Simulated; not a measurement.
MnGe:

```
Ge Mn
1.0
     4.72500    0.00000    0.00000
     0.00000    4.72500    0.00000
     0.00000    0.00000    4.72500
Ge Mn
4 4
Direct
  0.15764 0.15764 0.15764
  0.65764 0.34236 0.84236
  0.84236 0.65764 0.34236
  0.34236 0.84236 0.65764
  0.86289 0.86289 0.86289
  0.36289 0.63711 0.13711
  0.13711 0.36289 0.63711
  0.63711 0.13711 0.36289
```

The cell is a database's computed one.

Base run:

| Quantity | Value |
| --- | --- |
| Program | unnamed code |
| Functional | PBEsol |
| Potentials or basis | built-in PAW |
| Cutoff | 420 eV (not typed: the program's choice for these potentials) |
| k mesh | 5 × 5 × 5 |
| Occupations | fermi-dirac, width 0.05 eV |
| Spin | collinear spin, ferromagnetic start |
| Starting moments | [0.0, 0.0, 0.0, 0.0, 3.0, 3.0, 3.0, 3.0] μB |
| Fixed moment | 12 μB |

Its results: pressure 11.2 GPa; site moments Ge -0.02; Mn +2.85 μB; largest force 0.516 eV/Å.

After a change of settings the same cell gave: pressure 30.8 GPa; site moments Ge +0.12; Mn +3.45 μB; largest force 1.157 eV/Å. Which change was it?
A. fixed moment from 12 μB to 24 μB; moments at the start from [0.0, 0.0, 0.0, 0.0, 3.0, 3.0, 3.0, 3.0] to [0.0, 0.0, 0.0, 0.0, 6.0, 6.0, 6.0, 6.0]
B. fixed moment from 12 μB to 16 μB; moments at the start from [0.0, 0.0, 0.0, 0.0, 3.0, 3.0, 3.0, 3.0] to [0.0, 0.0, 0.0, 0.0, 4.0, 4.0, 4.0, 4.0]
C. fixed moment from 12 μB to 20 μB; moments at the start from [0.0, 0.0, 0.0, 0.0, 3.0, 3.0, 3.0, 3.0] to [0.0, 0.0, 0.0, 0.0, 5.0, 5.0, 5.0, 5.0]
D. fixed moment from 12 μB to 8 μB; moments at the start from [0.0, 0.0, 0.0, 0.0, 3.0, 3.0, 3.0, 3.0] to [0.0, 0.0, 0.0, 0.0, 2.0, 2.0, 2.0, 2.0]

B.

Caveats: the total moment is fixed, so each spin has its own Fermi level; the PAW data sets come from PBE, with cores solved anew for the run's functional, which leaves a small shift of forces and pressure; the thresholds are loose for stress; the pressure on the cell as given is tens of GPa (some runs); forces of over 1 eV/Å show positions far from the minimum, so gaps and moduli don't describe the material at rest (some runs).

Run times: 7 timed runs behind this (PBEsol single point; inputs of 8 atoms) took 2.5 to 4.2 s of wall time each (median 3.1 s), on 4 threads of Intel Xeon 6975P-C (Granite Rapids). Launch command: `dft run input.yaml --threads 4 --pin off --max-ram 11264MiB --backend cpu --events-out ev --progress --plain --runs-dir out`. The hosts were shared, and the program was a development build.
